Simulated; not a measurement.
# SrAl₂H₂: energy from the work of forces and stress

```
Sr Al H
1.0
     4.52530    0.00000    0.00000
    -2.26265    3.91902    0.00000
     0.00000    0.00000    4.72140
Sr Al H
1 2 2
Cartesian
  0.0000 0.0000 0.0000
  0.0000 2.6127 2.1667
  2.2626 1.3063 2.5547
  0.0000 2.6127 0.4608
  2.2626 1.3063 4.2606
```

Method: DFT PBE, scalar-relativistic, plane waves, PAW.

Plane waves to 420 eV, a k mesh through Γ of 9×9×8 on the computed 5-atom cell and Gaussian smearing (0.10 eV); no spin polarisation.

At the start the stress (GPa, compression positive, xx yy zz yz xz xy) is 0.27 0.27 0.37 0.00 0.00 0.00 and the forces (eV/Å) are Sr1 (0.00, 0.00, 0.00); Al2 (0.00, 0.00, 0.13); Al3 (0.00, 0.00, -0.13); H4 (0.00, 0.00, -0.07); H5 (0.00, 0.00, 0.07). Each variant moves atoms by u and then strains the cell by ε, so an atom ends at (r + u)(1 + ε); shears are tensor components, each standing twice in ε. The starting volume is 83.73 Å³.

Variant 1: no strain, moves (Å) Sr1 (-0.039, -0.115, 0.088). There the stress is 0.52 0.50 0.55 -0.14 -0.11 0.09 GPa and the forces (eV/Å) are Sr1 (0.11, 0.31, -0.21); Al2 (-0.05, -0.11, 0.23); Al3 (-0.03, -0.11, -0.02); H4 (-0.02, -0.04, -0.06); H5 (-0.01, -0.05, 0.06).

Variant 2: strain (xx yy zz yz xz xy, %) 3.70 3.70 -2.30 0.00 0.00 0.00, moves (Å) Al2 (0.000, 0.000, 0.064); Al3 (0.000, 0.000, -0.064); H4 (0.000, 0.000, 0.070); H5 (0.000, 0.000, -0.070). There the stress is -3.97 -3.97 2.92 0.00 0.00 0.00 GPa and the forces (eV/Å) are Sr1 (0.00, 0.00, 0.00); Al2 (0.00, 0.00, 0.13); Al3 (0.00, 0.00, -0.13); H4 (0.00, 0.00, -0.57); H5 (0.00, 0.00, 0.57).

Variant 3: strain (xx yy zz yz xz xy, %) 1.38 1.38 10.38 0.00 0.00 0.00, moves (Å) Al2 (0.000, 0.000, 0.047); Al3 (0.000, 0.000, -0.047); H4 (0.000, 0.000, -0.004); H5 (0.000, 0.000, 0.004). There the stress is -2.46 -2.46 -8.99 0.00 0.00 0.00 GPa and the forces (eV/Å) are Sr1 (0.00, 0.00, 0.00); Al2 (0.00, 0.00, -0.73); Al3 (0.00, 0.00, 0.73); H4 (0.00, 0.00, 0.80); H5 (0.00, 0.00, -0.80).

Variant 4: strain (xx yy zz yz xz xy, %) 0.06 0.06 3.06 0.00 0.00 0.00, moves (Å) Al2 (0.000, 0.000, -0.093); Al3 (0.000, 0.000, 0.093); H4 (0.000, 0.000, -0.128); H5 (0.000, 0.000, 0.128). There the stress is -0.22 -0.22 -5.30 0.00 0.00 0.00 GPa and the forces (eV/Å) are Sr1 (0.00, 0.00, 0.00); Al2 (0.00, 0.00, 0.29); Al3 (0.00, 0.00, -0.29); H4 (0.00, 0.00, 0.61); H5 (0.00, 0.00, -0.61).

Question: Estimate each change of free energy from forces and stresses by the trapezoid rule along the path (r + tu)(1 + tε), t from 0 to 1, and compare with the computed change.

Answer: The derivative of the energy along the path is −F·u(1 + tε) for the atoms and −V σ(1 + tε)⁻¹ : ε for the cell, with F, σ and V taken at t (σ positive in compression; 1 eV/Å³ = 160.2 GPa). Averaging t = 0 and t = 1 gives, in meV per atom:
```json
{"variant": "1", "work on atoms": "5.8", "work on cell": "0.0", "sum": "5.8", "computed": "5.7"}
{"variant": "2", "work on atoms": "5.4", "work on cell": "18.7", "sum": "24.1", "computed": "25.1"}
{"variant": "3", "work on atoms": "7.0", "work on cell": "51.6", "sum": "58.6", "computed": "69.8"}
{"variant": "4", "work on atoms": "22.3", "work on cell": "7.9", "sum": "30.2", "computed": "30.6"}
```

The rule is exact for a quadratic energy surface and overshoots a term ct³ by c/2, so the difference between the last two columns measures the net anharmonic part along the path (terms of opposite sign can cancel, and the finite basis adds a little): 1 to 16 % here. The largest difference belongs to a path far outside the harmonic range.

Timing: 5 timed runs behind this (PBE single point; inputs of 5 atoms) took 6.8 to 45 s of wall time each (median 8 s), on one thread of Intel Xeon at 2.5 GHz (Skylake/Cascade Lake), where recorded. Launch command of the longest: `dft run input.yaml --threads 1 --pin off --max-ram 1331MiB --backend cpu --events-out ev --progress --plain --runs-dir out`. Some hosts were shared, and the program was a development build.
